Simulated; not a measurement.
# ZrSi: response properties

The task, for ZrSi: relax the cell, relax to small forces and stress, compute the phonons at Γ and, if it has a gap, its response to an electric field and compute the elastic constants.

Program: an electronic-structure code. Level of theory: DFT LDA, scalar-relativistic, plane waves, PAW. These are calculated values, not measurements.

### Step 1. Starting point

Symmetry: Cmcm, No. 63, orthorhombic system. Conventional cell: a = 3.764 Å, b = 9.917 Å, c = 3.748 Å, α = 90.00°, β = 90.00°, γ = 90.00°. Around Zr (site symmetry m2m) lie 7 Si at 2.74 to 2.91 Å. Si (site symmetry m2m) has 2 Si at 2.43 Å and 7 Zr at 2.74 to 2.91 Å as nearest neighbours.

Structure file:

```xyz
4
Lattice="1.8820 -4.9585 0.0000 1.8820 4.9585 0.0000 0.0000 0.0000 3.7480" Properties=species:S:1:pos:R:3 pbc="T T T"
Zr    1.8820    1.4439    0.9370
Zr    1.8820   -1.4439    2.8110
Si    1.8820    4.1889    0.9370
Si    1.8820   -4.1889    2.8110
```

Source of the structure: the Crystallography Open Database.

### Step 2. Quick check of gap, pressure and forces

The input, input.yaml:

```yaml
crystal:
  lattice:
    - [1.882, -4.9585, 0.0]
    - [1.882, 4.9585, 0.0]
    - [0.0, 0.0, 3.748]
  atoms:
    - { symbol: Zr, position: [0.3544, 0.6456, 0.25] }
    - { symbol: Zr, position: [0.6456, 0.3544, 0.75] }
    - { symbol: Si, position: [0.0776, 0.9224, 0.25] }
    - { symbol: Si, position: [0.9224, 0.0776, 0.75] }
basis:
  ecutwfc: 420
kpoints:
  mp_grid: { grid: [6, 6, 6] }
hamiltonian:
  xc: lda
scf:
  occupations: { method: gaussian, width: 0.1 }
output:
  forces: true
  stress: true
  eigenvalues: true
```

Started as:

```sh
> dft run input.yaml --threads 4 --pin off --max-ram 10240MiB --backend cpu --events-out ev --progress --plain --runs-dir out
```

Output, shortened:

```text
[...]
SCF converged after 6 iterations
Free energy (F): -9376.293184 eV
[...]
E sigma→0 (E₀):  -9376.291495 eV
Entropy (-TS):   -0.003379 eV (-0.845 meV/atom)
Fermi energy:    13.500717 eV
[...]
--- Forces (eV/Å), atoms counted from 1 ---
  atom   1  Zr     0.00000000    -0.03591831     0.00000000
  atom   2  Zr     0.00000000     0.03591831     0.00000000
  atom   3  Si     0.00000000    -0.15772607     0.00000000
  atom   4  Si     0.00000000     0.15772607     0.00000000
[...]
--- Stress (GPa, compression-positive) ---
       -5.401407       0.000000       0.000000
        0.000000      -5.002312       0.000000
        0.000000       0.000000      -4.543929
  P = ⅓ Tr σ = -4.9825 GPa (-49.825 kbar)
--- Band table (eV; the first three rows and the last of 52) ---
  k-point 0: bands = ["-35.1116", "-35.0361", "-13.4272", "-13.2663", "-13.2503", "-13.1276", "-13.0385", "-13.0186", "2.0600", "6.5925", "10.1250", "10.8784", "10.9163", "11.0045", "12.7092", "13.9420", "13.9914", "14.5956", "14.9675", "15.5265"]
[...]
```

Run time: 1.6 s. Hardware: 4 threads of an Arm CPU, shared host; peak memory 0.38 GiB.

The probe gives pressure -5.0 GPa, largest force 0.16 eV/Å, gap on this mesh none (metal). The gap decides the next run's mesh: 12×12×12 points.

### Step 3. Full relaxation

Edit input.yaml of step 2 so:

```diff
@@ -13,3 +13,3 @@
 kpoints:
-  mp_grid: { grid: [6, 6, 6] }
+  mp_grid: { grid: [12, 12, 12] }
 hamiltonian:
@@ -22 +22,10 @@
   eigenvalues: true
+  write_density: true
+  write_potential: true
+  elf: true
+  volumetric_format: npy
+relax:
+  adjacent_minimum: "off"
+  f_tol: 0.005
+  max_steps: 80
+  cell: { stress_tol: 0.05 }
```

Started as:

```sh
> dft run input.yaml --threads 4 --pin off --max-ram 10240MiB --backend cpu --events-out ev --progress --plain --runs-dir out
```

Output:

```text
Warning: RAYON_NUM_THREADS=4 ignored (pool sized by the plan → 4); use --threads N
Engine: dft, aarch64-unknown-linux-gnu
Pseudopotentials: kind: paw
Pseudopotential: Zr, paw, valence charge 12, recommended cutoff 420 eV (normal), Zr.paw
Pseudopotential: Si, paw, valence charge 4, recommended cutoff 420 eV (normal), Si.paw
Functional definition: SPW92
  exchange = slater_x
  correlation = pw_c
Crystal: 4 atoms, lattice volume = 69.952 Å³
Basis set: ecut = 420 eV, 1359 PW (Γ)
Bands: 20, of which v1, the nominal top of the filled ones, is band 16 counted from 1 (15 counted from 0)
Symmetry: 8 space group operations
Space group: Cmcm (ITA 63), of the structure as read, at distance tolerance 4.1e-5 Å
k-points: 301 of 1728
Non-local potential: Zr, projectors of the file, l = 0: 3, l = 1: 2, l = 2: 2, l = 3: 2
Non-local potential: Si, projectors of the file, l = 0: 2, l = 1: 2, l = 2: 2
PAW form: soft (Blöchl's): semilocal exchange-correlation on the pseudo side does not see the compensation charge
PAW frozen core: Zr, regenerated for the run's functional, and the local potential with it (the file was generated under x = pbe(κ = 0.804, μ = 0.2195149727645171), c = pbe(β = 0.06672455060314922))
PAW frozen core: Si, regenerated for the run's functional, and the local potential with it (the file was generated under x = pbe(κ = 0.804, μ = 0.2195149727645171), c = pbe(β = 0.06672455060314922))
PAW one-centre angular grid: Zr, 590 points (default); XC on 64 Gauss nodes
PAW one-centre angular grid: Si, 110 points (default); XC on 64 Gauss nodes
Initial density: superposition of atomic densities (neutral atoms: chi_scale 0, normalization atom), corrected by the library's trained network
Initial wavefunctions: pseudopotential atomic-orbital guess
Functional: x = slater, c = lda
SCF iter   1: F=—  HF=-9376.302428 eV  |F-HF|=—  |Δ(HF+E_count)|=         —  Δρ=5.40e-3  dr2=1.95e-2  ethr=1.77e-3  ⟨swp⟩=5.1  Hψ=29614  notcnv=0
preconditioner: auto → Kerker (q_TF=auto, 2.395 Å⁻¹)  [metal: Δε(μ)=0.007 eV  Ē_g=5.802 eV  σ=0.100 eV  W_gap=0.04  n_scr=12 (ndim 8)  ℏωp=17.8 eV  f_vac=0.000  D(μ)=1.05/eV (n_scr^D=2)]
SCF iter   2: F=—  HF=-9376.299096 eV  |F-HF|=—  |Δ(HF+E_count)|=   3.33e-3  Δρ=2.99e-3  dr2=5.58e-3  ethr=6.09e-5  ⟨swp⟩=1.0  Hψ=8433  notcnv=0
SCF iter   3: F=—  HF=-9376.297937 eV  |F-HF|=—  |Δ(HF+E_count)|=   1.16e-3  Δρ=4.33e-4  dr2=1.31e-4  ethr=1.74e-5  ⟨swp⟩=2.2  Hψ=8149  notcnv=0
SCF iter   4: F=—  HF=-9376.297906 eV  |F-HF|=—  |Δ(HF+E_count)|=   3.11e-5  Δρ=6.95e-5  dr2=1.68e-6  ethr=4.11e-7  ⟨swp⟩=2.0  Hψ=9251  notcnv=0
SCF iter   5: F=—  HF=-9376.297905 eV  |F-HF|=—  |Δ(HF+E_count)|=   7.51e-7  Δρ=1.18e-5  dr2=1.16e-7  ethr=5.26e-9  ⟨swp⟩=2.3  Hψ=9395  notcnv=0
SCF iter   6: F=-9376.297905 eV  HF=-9376.297905 eV  |F-HF|=1.51e-9  |Δ(HF+E_count)|=   2.57e-8  Δρ=2.24e-6  dr2=3.75e-9  ethr=3.13e-10  ⟨swp⟩=8.1  Hψ=38982  notcnv=0
SCF 1 converged in 6 iterations: F = -9376.297905 eV  dr2 = 3.75e-9
relax step   1: F+E_penalty+E_count = -9376.29790484 eV  Δ(F+E_penalty+E_count) = +0.000e0 eV  max|allowed force component| = 1.577e-1 eV/Å  Δτ_max = 0.0000 Å  P = -5.006 GPa  Ω = 69.952 Å³  (6 SCF iters, dr2 threshold 1.00e-7 eV, accepted)
Crystal: 4 atoms, lattice volume = 64.457 Å³
Basis set: ecut = 420 eV, 1271 PW (Γ)
Initial density: handed on by an earlier stage of this run
Initial wavefunctions: those handed on with the density
iter 1 solved again at ethr=1.55e-5 eV; its pass at ethr=3.10e-3 eV (dr2=4.95e-3 eV) is discarded
SCF iter   1: F=—  HF=-9376.250476 eV  |F-HF|=—  |Δ(HF+E_count)|=         —  Δρ=2.46e-3  dr2=5.10e-3  ethr=1.55e-5  ⟨swp⟩=2.3  Hψ=39784  notcnv=0
preconditioner: auto → Kerker (q_TF=auto, 2.428 Å⁻¹)  [metal: Δε(μ)=0.011 eV  Ē_g=6.108 eV  σ=0.100 eV  W_gap=0.06  n_scr=12 (ndim 8)  ℏωp=18.5 eV  f_vac=0.000  D(μ)=0.96/eV (n_scr^D=2)]
SCF iter   2: F=—  HF=-9376.248845 eV  |F-HF|=—  |Δ(HF+E_count)|=   1.63e-3  Δρ=1.50e-3  dr2=1.95e-3  ethr=1.55e-5  ⟨swp⟩=1.0  Hψ=6020  notcnv=0
SCF iter   3: F=—  HF=-9376.248044 eV  |F-HF|=—  |Δ(HF+E_count)|=   8.01e-4  Δρ=1.48e-4  dr2=1.41e-5  ethr=6.08e-6  ⟨swp⟩=2.0  Hψ=8336  notcnv=0
SCF iter   4: F=—  HF=-9376.248041 eV  |F-HF|=—  |Δ(HF+E_count)|=   3.56e-6  Δρ=3.34e-5  dr2=8.32e-7  ethr=4.40e-8  ⟨swp⟩=2.1  Hψ=9929  notcnv=0
SCF iter   5: F=-9376.248040 eV  HF=-9376.248040 eV  |F-HF|=9.23e-9  |Δ(HF+E_count)|=   2.10e-7  Δρ=5.76e-6  dr2=2.42e-8  ethr=1.25e-9  ⟨swp⟩=9.1  Hψ=43473  notcnv=0
SCF 2 converged in 5 iterations: F = -9376.248040 eV  dr2 = 2.42e-8
relax step   2: F+E_penalty+E_count = -9376.24804037 eV  Δ(F+E_penalty+E_count) = +4.986e-2 eV  max|allowed force component| = 3.359e-1 eV/Å  Δτ_max = 0.0276 Å  P = +8.518 GPa  Ω = 64.457 Å³  energy of the carried Pulay correction = +1.405e-3 eV  (5 SCF iters, dr2 threshold 4.00e-7 eV, rejected (line search))
Crystal: 4 atoms, lattice volume = 67.833 Å³
Basis set: ecut = 420 eV, 1343 PW (Γ)
iter 1 solved again at ethr=1.75e-5 eV; its pass at ethr=3.10e-3 eV (dr2=5.61e-3 eV) is discarded
SCF iter   1: F=—  HF=-9376.339786 eV  |F-HF|=—  |Δ(HF+E_count)|=         —  Δρ=1.95e-3  dr2=5.50e-3  ethr=1.75e-5  ⟨swp⟩=1.2  Hψ=36812  notcnv=0
preconditioner: auto → Kerker (q_TF=auto, 2.407 Å⁻¹)  [metal: Δε(μ)=0.007 eV  Ē_g=5.935 eV  σ=0.100 eV  W_gap=0.04  n_scr=12 (ndim 8)  ℏωp=18.0 eV  f_vac=0.000  D(μ)=1.00/eV (n_scr^D=2)]
SCF iter   2: F=—  HF=-9376.338545 eV  |F-HF|=—  |Δ(HF+E_count)|=   1.24e-3  Δρ=1.21e-3  dr2=2.20e-3  ethr=1.72e-5  ⟨swp⟩=1.0  Hψ=6020  notcnv=0
SCF iter   3: F=—  HF=-9376.337822 eV  |F-HF|=—  |Δ(HF+E_count)|=   7.23e-4  Δρ=1.27e-4  dr2=1.03e-5  ethr=6.89e-6  ⟨swp⟩=2.0  Hψ=8375  notcnv=0
SCF iter   4: F=—  HF=-9376.337820 eV  |F-HF|=—  |Δ(HF+E_count)|=   1.92e-6  Δρ=3.08e-5  dr2=1.29e-6  ethr=3.23e-8  ⟨swp⟩=2.0  Hψ=10841  notcnv=0
SCF iter   5: F=—  HF=-9376.337819 eV  |F-HF|=—  |Δ(HF+E_count)|=   1.45e-6  Δρ=5.68e-6  dr2=2.40e-8  ethr=4.02e-9  ⟨swp⟩=2.0  Hψ=8065  notcnv=0
SCF iter   6: F=—  HF=-9376.337819 eV  |F-HF|=—  |Δ(HF+E_count)|=   5.40e-9  Δρ=1.17e-6  dr2=9.97e-10  ethr=7.50e-11  ⟨swp⟩=2.0  Hψ=8373  notcnv=0
SCF iter   7: F=-9376.337819 eV  HF=-9376.337819 eV  |F-HF|=5.46e-12  |Δ(HF+E_count)|=  1.44e-10  Δρ=1.93e-7  dr2=2.40e-11  ethr=1.00e-12  ⟨swp⟩=4.1  Hψ=32074  notcnv=0
SCF 3 converged in 7 iterations: F = -9376.337819 eV  dr2 = 2.40e-11
relax step   3: F+E_penalty+E_count = -9376.33781859 eV  Δ(F+E_penalty+E_count) = -3.991e-2 eV  max|allowed force component| = 3.864e-2 eV/Å  Δτ_max = 0.0122 Å  P = -0.402 GPa  Ω = 67.833 Å³  energy of the carried Pulay correction = +5.284e-4 eV  (7 SCF iters, accepted)
Crystal: 4 atoms, lattice volume = 67.692 Å³
iter 1 solved again at ethr=5.72e-7 eV; its pass at ethr=3.10e-3 eV (dr2=1.83e-4 eV) is discarded
SCF iter   1: F=—  HF=-9376.338368 eV  |F-HF|=—  |Δ(HF+E_count)|=         —  Δρ=3.77e-4  dr2=1.97e-4  ethr=5.72e-7  ⟨swp⟩=2.1  Hψ=34942  notcnv=0
preconditioner: auto → Kerker (q_TF=auto, 2.408 Å⁻¹)  [metal: Δε(μ)=0.001 eV  Ē_g=5.942 eV  σ=0.100 eV  W_gap=0.01  n_scr=12 (ndim 8)  ℏωp=18.1 eV  f_vac=0.000  D(μ)=1.00/eV (n_scr^D=2)]
SCF iter   2: F=—  HF=-9376.338328 eV  |F-HF|=—  |Δ(HF+E_count)|=   3.91e-5  Δρ=2.26e-4  dr2=7.82e-5  ethr=5.72e-7  ⟨swp⟩=1.1  Hψ=6042  notcnv=0
SCF iter   3: F=—  HF=-9376.338301 eV  |F-HF|=—  |Δ(HF+E_count)|=   2.80e-5  Δρ=3.07e-5  dr2=1.27e-6  ethr=2.44e-7  ⟨swp⟩=2.0  Hψ=8294  notcnv=0
SCF iter   4: F=-9376.338300 eV  HF=-9376.338300 eV  |F-HF|=1.98e-8  |Δ(HF+E_count)|=   4.37e-7  Δρ=8.43e-6  dr2=4.29e-8  ethr=1.25e-9  ⟨swp⟩=9.9  Hψ=44339  notcnv=0
SCF 4 converged in 4 iterations: F = -9376.338300 eV  dr2 = 4.29e-8
relax step   4: F+E_penalty+E_count = -9376.33830006 eV  Δ(F+E_penalty+E_count) = -4.815e-4 eV  max|allowed force component| = 1.715e-2 eV/Å  Δτ_max = 0.0031 Å  P = -0.123 GPa  Ω = 67.692 Å³  energy of the carried Pulay correction = +5.641e-4 eV  (4 SCF iters, dr2 threshold 4.00e-7 eV, accepted)
Crystal: 4 atoms, lattice volume = 67.636 Å³
iter 1 solved again at ethr=2.47e-7 eV; its pass at ethr=3.10e-3 eV (dr2=7.90e-5 eV) is discarded
SCF iter   1: F=—  HF=-9376.338405 eV  |F-HF|=—  |Δ(HF+E_count)|=         —  Δρ=1.94e-4  dr2=8.20e-5  ethr=2.47e-7  ⟨swp⟩=2.0  Hψ=34792  notcnv=0
preconditioner: auto → Kerker (q_TF=auto, 2.408 Å⁻¹)  [metal: Δε(μ)=0.007 eV  Ē_g=5.946 eV  σ=0.100 eV  W_gap=0.04  n_scr=12 (ndim 8)  ℏωp=18.1 eV  f_vac=0.000  D(μ)=0.99/eV (n_scr^D=2)]
SCF iter   2: F=—  HF=-9376.338391 eV  |F-HF|=—  |Δ(HF+E_count)|=   1.41e-5  Δρ=1.17e-4  dr2=3.08e-5  ethr=2.47e-7  ⟨swp⟩=1.0  Hψ=6030  notcnv=0
SCF iter   3: F=—  HF=-9376.338382 eV  |F-HF|=—  |Δ(HF+E_count)|=   9.30e-6  Δρ=1.60e-5  dr2=3.98e-7  ethr=9.64e-8  ⟨swp⟩=2.0  Hψ=8063  notcnv=0
SCF iter   4: F=-9376.338382 eV  HF=-9376.338382 eV  |F-HF|=1.03e-8  |Δ(HF+E_count)|=   1.55e-7  Δρ=3.86e-6  dr2=1.55e-8  ethr=2.99e-10  ⟨swp⟩=9.0  Hψ=41787  notcnv=0
SCF 5 converged in 4 iterations: F = -9376.338382 eV  dr2 = 1.55e-8
relax step   5: F+E_penalty+E_count = -9376.33838177 eV  Δ(F+E_penalty+E_count) = -8.170e-5 eV  max|allowed force component| = 3.207e-3 eV/Å  Δτ_max = 0.0012 Å  P = +0.009 GPa  Ω = 67.636 Å³  energy of the carried Pulay correction = +5.782e-4 eV  (4 SCF iters, dr2 threshold 9.56e-8 eV, accepted)
Crystal: 4 atoms, lattice volume = 67.640 Å³
iter 1 solved again at ethr=1.55e-8 eV; its pass at ethr=3.10e-3 eV (dr2=4.96e-6 eV) is discarded
SCF iter   1: F=—  HF=-9376.338389 eV  |F-HF|=—  |Δ(HF+E_count)|=         —  Δρ=5.28e-5  dr2=5.15e-6  ethr=1.55e-8  ⟨swp⟩=2.0  Hψ=34815  notcnv=0
preconditioner: auto → Kerker (q_TF=auto, 2.408 Å⁻¹)  [metal: Δε(μ)=0.005 eV  Ē_g=5.946 eV  σ=0.100 eV  W_gap=0.03  n_scr=12 (ndim 8)  ℏωp=18.1 eV  f_vac=0.000  D(μ)=0.99/eV (n_scr^D=2)]
SCF iter   2: F=—  HF=-9376.338388 eV  |F-HF|=—  |Δ(HF+E_count)|=   9.13e-7  Δρ=3.15e-5  dr2=1.94e-6  ethr=1.55e-8  ⟨swp⟩=1.0  Hψ=6035  notcnv=0
SCF iter   3: F=—  HF=-9376.338387 eV  |F-HF|=—  |Δ(HF+E_count)|=   6.07e-7  Δρ=4.51e-6  dr2=3.24e-8  ethr=6.06e-9  ⟨swp⟩=2.0  Hψ=8028  notcnv=0
SCF iter   4: F=-9376.338387 eV  HF=-9376.338387 eV  |F-HF|=5.58e-10  |Δ(HF+E_count)|=   1.23e-8  Δρ=1.10e-6  dr2=9.77e-10  ethr=3.07e-11  ⟨swp⟩=7.0  Hψ=33240  notcnv=0
SCF 6 converged in 4 iterations: F = -9376.338387 eV  dr2 = 9.77e-10
relax step   6: F+E_penalty+E_count = -9376.33838723 eV  Δ(F+E_penalty+E_count) = -5.461e-6 eV  max|allowed force component| = 1.412e-3 eV/Å  Δτ_max = 0.0003 Å  P = +0.004 GPa  Ω = 67.640 Å³  energy of the carried Pulay correction = +5.774e-4 eV  (4 SCF iters, dr2 threshold 9.83e-9 eV, accepted)
Initial wavefunctions: pseudopotential atomic-orbital guess (no wavefunctions were taken with the density)
iter 1 solved again at ethr=1.07e-7 eV; its pass at ethr=3.10e-3 eV (dr2=3.43e-5 eV) is discarded
SCF iter   1: F=—  HF=-9376.337886 eV  |F-HF|=—  |Δ(HF+E_count)|=         —  Δρ=2.88e-5  dr2=5.66e-8  ethr=1.07e-7  ⟨swp⟩=3.1  Hψ=48637  notcnv=0
preconditioner: auto → Kerker (q_TF=auto, 2.408 Å⁻¹)  [metal: Δε(μ)=0.006 eV  Ē_g=5.946 eV  σ=0.100 eV  W_gap=0.03  n_scr=12 (ndim 8)  ℏωp=18.1 eV  f_vac=0.000  D(μ)=0.99/eV (n_scr^D=2)]
SCF iter   2: F=—  HF=-9376.337886 eV  |F-HF|=—  |Δ(HF+E_count)|=   9.45e-8  Δρ=1.52e-5  dr2=1.57e-8  ethr=1.77e-10  ⟨swp⟩=1.3  Hψ=6439  notcnv=0
SCF iter   3: F=-9376.337886 eV  HF=-9376.337886 eV  |F-HF|=0.00e0  |Δ(HF+E_count)|=   4.33e-8  Δρ=2.88e-7  dr2=1.65e-11  ethr=1.00e-12  ⟨swp⟩=5.3  Hψ=34131  notcnv=0
SCF 7 converged in 3 iterations: F = -9376.337886 eV  dr2 = 1.65e-11
relax step   7: F+E_penalty+E_count = -9376.33788613 eV  Δ(F+E_penalty+E_count) = +5.011e-4 eV  max|allowed force component| = 1.604e-3 eV/Å  Δτ_max = 0.0000 Å  P = -0.007 GPa  Ω = 67.640 Å³  stress off target by 1.16e-2 GPa  SCF on the basis re-selected at this cell (its energy is not comparable with the rows above)  (3 SCF iters)
basis re-selected at this cell: Δ(F+E_penalty+E_count) = +5.011e-4 eV, ΔP = -0.011 GPa vs the last step (what re-selecting the basis moved, of the pressure what is left beyond the Pulay correction that the steps carried, after the strain that the cell walked since its last selection, with what the two solves' SCF thresholds leave and, on support functions, any second-order correction that the steps lacked; it is no measure of the basis error at this ecutwfc). The dense FFT grid was sized anew with the basis: this SCF ran on 36×36×25 points, the steps before it on 36×36×27, so part of this shift can come from that change (see relax.cell in the input reference). This SCF's stress stands 1.16e-2 GPa from its target on what of the cell is left free (relax.cell.stress_tol is 5.00e-2 GPa) and its largest allowed force component is 1.60e-3 eV/Å (relax.f_tol is 5.00e-3 eV/Å): within both
SCF converged after 3 iterations
Free energy (F): -9376.337886 eV
Harris-Foulkes:  -9376.337886 eV  (|F-HF|=0.00e0)
Internal energy: -9376.332913 eV  (E = F + TS)
E sigma→0 (E₀):  -9376.335400 eV
Entropy (-TS):   -0.004973 eV (-1.243 meV/atom)
Fermi energy:    13.986726 eV
--- Per-component energies (eV) ---
  E_band       = -131.352350
  E_kinetic    = 758.781058
  E_local      = -1311.065974  (includes V_loc(G=0)·N_el)
  E_nonlocal   = 221.768512
  E_hartree    = 427.886474
  E_xc         = -436.668566
  E_vxc        = -483.430935  (∫ρ·V_xc dr)
  E_paw        = -6670.998892  (= ΣΔE_a)
  E_vpaw       = -173.177983  (= ΣTr[D̂ρ^β])
  E_aug_tail   = 0.000057  (compensation charges beyond the density's cutoff)
  E_ewald      = -2366.945045
  E_core_change = 0.909463  (= ΣΔE_core)
  E_smearing   = -0.004973  (= −TS)
  E_closure    = -0.000000  (closes the sum)
  Σ components = -9376.337886   (vs F -9376.337886, Δ=0.00e0)
--- Forces (eV/Å), atoms counted from 1 ---
  atom   1  Zr     0.00000000     0.00082755    -0.00000000
  atom   2  Zr    -0.00000000    -0.00082755     0.00000000
  atom   3  Si     0.00000000    -0.00160357     0.00000000
  atom   4  Si    -0.00000000     0.00160357    -0.00000000
  max |Σ_I F_I| component: 1.18e-16 eV/Å
--- Stress (GPa, compression-positive) ---
       -0.011644      -0.000000       0.000000
       -0.000000      -0.005252      -0.000000
        0.000000      -0.000000      -0.005044
  P = ⅓ Tr σ = -0.0073 GPa (-0.073 kbar)
--- Band table (eV; the first three rows and the last of 301) ---
  k-point 0: bands = ["-34.4865", "-34.3994", "-12.8475", "-12.6689", "-12.6360", "-12.5036", "-12.4135", "-12.3886", "2.4652", "6.9830", "10.6193", "11.2889", "11.4189", "11.5695", "13.1732", "14.5019", "14.5025", "15.1454", "15.5090", "16.0942"]
  k-point 1: bands = ["-34.4845", "-34.4003", "-12.8394", "-12.6766", "-12.6326", "-12.5048", "-12.4288", "-12.3944", "2.5473", "7.0209", "10.5869", "10.6814", "11.5242", "11.9871", "13.0568", "14.0138", "14.4511", "15.2169", "15.8760", "16.0065"]
  k-point 2: bands = ["-34.4786", "-34.4032", "-12.8159", "-12.6964", "-12.6230", "-12.5083", "-12.4708", "-12.4119", "2.7897", "7.0889", "9.8071", "10.8542", "11.4117", "12.4305", "12.7105", "13.2642", "14.4103", "15.4196", "15.9622", "16.2873"]
  k-point 300: bands = ["-34.4345", "-34.4345", "-12.9035", "-12.9035", "-12.5539", "-12.5539", "-12.4047", "-12.4047", "5.4348", "5.4348", "9.2027", "9.2027", "12.0355", "12.0355", "12.6865", "12.6865", "14.6085", "14.6085", "15.4887", "15.4887"]
--- Relaxed structure (6 steps of the walk, 5 accepted, 1 SCFs on fresh bases) ---
  F+E_penalty+E_count = -9376.33788613 eV   max|allowed force component| = 1.604e-3 eV/Å   (the final SCF, on the basis selected at the relaxed cell)
  cell:  # Å, volume = 67.6397 Å³
    - [1.8528898185178642, -4.909796018989108, 0.0]
    - [1.8528898185178642, 4.909796018989108, 0.0]
    - [0.0, 0.0, 3.7175644563815626]
  atoms:
    - { symbol: Zr, position: [0.3547099031662635, 0.6452900968337363, 0.25000000000000006] }
    - { symbol: Zr, position: [0.6452900968337363, 0.3547099031662635, 0.7500000000000001] }
    - { symbol: Si, position: [0.07865371148613987, 0.92134628851386, 0.25000000000000006] }
    - { symbol: Si, position: [0.92134628851386, 0.07865371148613987, 0.7500000000000001] }
```

It took 48 s on 4 threads of an Arm CPU, shared host; peak memory 0.66 GiB.

Step by step:

```csv
step,E - E(step 1) (eV/cell),largest force component (eV/Å),pressure (GPa),volume (Å³)
1,0.0000,0.1577,-5.01,69.95
2,0.0499,0.3359,8.52,64.46
3,-0.0399,0.0386,-0.40,67.83
4,-0.0404,0.0171,-0.12,67.69
5,-0.0405,0.0032,0.01,67.64
6,-0.0405,0.0014,0.00,67.64
7,-0.0400,0.0016,-0.01,67.64
```

Step 1 is the start. Step 7 repeats the geometry before it on a plane-wave basis chosen anew for that cell, so its energy need not be comparable with the rows above. Step 2 was tried and not accepted.

Lengths and angles in the start's conventional setting:

|  | before | after | change |
| --- | --- | --- | --- |
| a (Å) | 3.764 | 3.706 | -1.5 % |
| b (Å) | 9.917 | 9.820 | -1.0 % |
| c (Å) | 3.748 | 3.718 | -0.8 % |
| volume (Å³/atom) | 17.49 | 16.91 | -3.3 % |
| shortest distance (Å) | 2.425 | 2.417 | -0.3 % |
| space group (0.01 Å) | Cmcm | Cmcm | same |

The run keeps the 8 symmetry operations of the start, so it could not have lowered the symmetry.

The maps below are laid out on this run's own conventional cell (a, b, c = 3.706, 9.820, 3.718 Å).

Density in a lattice plane of the grid's cell (edges 9.82 and 3.72 Å, at 0.000 of the third edge), which holds Zr and Si.

Values in e/Å³, 6 rows by 12 columns:
```
0.41 0.16 0.41 0.48 3.97 2.35 0.17 0.16 0.14 0.13 0.15 0.22
0.41 0.16 0.41 0.48 3.96 2.35 0.17 0.16 0.14 0.13 0.15 0.22
0.44 0.40 0.27 0.19 0.68 0.36 0.16 0.36 0.68 0.19 0.27 0.40
0.41 0.22 0.15 0.13 0.14 0.16 0.17 2.35 3.96 0.48 0.41 0.16
0.41 0.22 0.15 0.13 0.14 0.16 0.17 2.35 3.97 0.48 0.41 0.16
0.44 0.40 0.27 0.19 0.68 0.36 0.16 0.36 0.68 0.19 0.27 0.40
```
Columns run along the first of these edges and rows up along the second, over one cell in 12 and 6 even steps from the bottom left corner. Atoms in the plane (fractional): Zr at (0.65, 0.25), Zr at (0.35, 0.75), Si at (0.92, 0.25), Si at (0.08, 0.75).

ELF in the same plane.

Ten even steps from '0' (0.13) to '9' (0.79):
```
842694189981121001355557
505383291192033223443235
742694189981121001355557
988985114300100341158988
775555310012118998149624
553234432233029119238350
875555310012118998149624
988985114300100341158988
```
Columns run along the first of these edges and rows up along the second, over one cell in 24 and 8 even steps from the bottom left corner. Atoms in the plane (fractional): Zr at (0.65, 0.25), Zr at (0.35, 0.75), Si at (0.92, 0.25), Si at (0.08, 0.75).

Both are smooth fields of the valence electrons: close to the nuclei they are not physical.

Outside the cores ELF peaks at 0.80 beside Si, off the lines to its neighbours, 1.0 Å from Si; 0.74 on the Si–Si line, 1.2 Å from Si; 0.46 between the atoms, 2.1 Å from Zr.

[end of part 1 of 4]
